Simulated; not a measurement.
**BaSrO2 (R-3m), clamped-ion strain scan**

All numbers below come from DFT PBEsol, scalar-relativistic, plane waves, PAW. The runs took a 420 eV cutoff, a Γ-centred 9×9×9 mesh and Gaussian smearing (0.05 eV). Spin–orbit coupling is left out, which matters for the heavy elements here. No spin polarisation. Energies are free energies at this smearing, counted from the undisturbed cell; pressure is positive in compression.

The undisturbed cell (as given, not relaxed at this level; it stands at -4.3 GPa, and it needn't be the usual structure):

```yaml
crystal:
  lattice:
    - [1.91058, 1.10307, 6.25699]
    - [-1.91058, 1.10307, 6.25699]
    - [0.00000, -2.20615, 6.25699]
  atoms:
    - { symbol: Ba, position: [0.00000, 0.00000, 0.00000] }
    - { symbol: Sr, position: [0.50000, 0.50000, 0.50000] }
    - { symbol: O, position: [0.75550, 0.75550, 0.75550] }
    - { symbol: O, position: [0.24450, 0.24450, 0.24450] }
```

The cell is strained by ε times the Voigt pattern (1, 1, 0, 0, 0, 0) (xx, yy, zz, yz, xz, xy; engineering shear) with fractional coordinates fixed.

```
      ε  ΔE (meV/atom) stress summed along the pattern (GPa, tension positive) pressure (GPa) gap on the mesh (eV)
-0.1500          465.0                                                   -83.12            37.4                  1.46
-0.0750           51.2                                                   -24.01             9.8                  2.23
 0.0000            0.0                                                     8.75            -4.3                  2.64
 0.0375           66.1                                                    18.65               ?                     ?
 0.1125          316.4                                                    29.93           -12.5                  2.14
```

Task: Give the withheld values.

Result: pressure (GPa) at ε = 0.0375: -8.3; gap on the mesh (eV) at ε = 0.0375: 2.66.

Time and hardware: 5 of the runs behind this (PBEsol single point; inputs of 4 atoms) needed 4.8 to 8.2 s of wall time each (median 6.6 s), on one thread (processor not recorded). The program was a development build.
